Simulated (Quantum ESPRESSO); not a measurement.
SbAs:

```
Sb As
1.0
     2.01275    1.16206    3.61233
    -2.01275    1.16206    3.61233
     0.00000   -2.32412    3.61233
Sb As
1 1
Direct
  0.50000 0.50000 0.50000
  0.00000 0.00000 0.00000
```

Measurements of this composition are mostly on another form, of space group No. 160.

- Program: Quantum ESPRESSO 7.5
- Task: single point
- Functional: PBE
- Potentials or basis: SSSP 1.3 efficiency PBE
- Cutoff: 748 eV
- Density cutoff: 5987 eV
- k mesh: 8 × 8 × 8
- Occupations: fermi-dirac, width 0.05 eV
- Spin: no spin polarisation

On this cell: pressure -1.2 GPa; largest force under 0.003 eV/Å; band gap on the k mesh none (metal or under the smearing width).

The same run follows on a disturbed copy (atoms moved at random, drawn with an rms of 0.05 Å):

```
Sb As
1.0
     2.01275    1.16206    3.61233
    -2.01275    1.16206    3.61233
     0.00000   -2.32412    3.61233
Sb As
1 1
Direct
  0.48957 0.49832 0.50457
  0.99150 0.00941 0.00433
```

Q: What does the disturbed cell give?

A: The energy (extrapolated to zero smearing) moves by -3.6 meV/atom; pressure -1.1 GPa; largest force 0.273 eV/Å; band gap on the k mesh none (metal or under the smearing width).

Forces in eV/Å, atoms in the order of the input:
```
Sb   0.045 -0.038 -0.267
As  -0.045  0.038  0.267
```

Stress tensor (GPa, compression positive):
```
 0.17 -0.03 -0.06
-0.03  0.15  0.05
-0.06  0.05 -3.57
```

The energy falls, though the first cell shows no forces: that form is unstable against this distortion, unless noise or another electronic state is at work.

Of two timed runs behind this (PBE single point; inputs of 2 atoms), the shorter took 31 s of wall time and the longer 1.9 min, on one thread of Intel Xeon 6975P-C (Granite Rapids). Launch command of the longer: `OMP_NUM_THREADS=1 pw.x -in pw.in > pw.out`. The hosts were shared with other jobs.
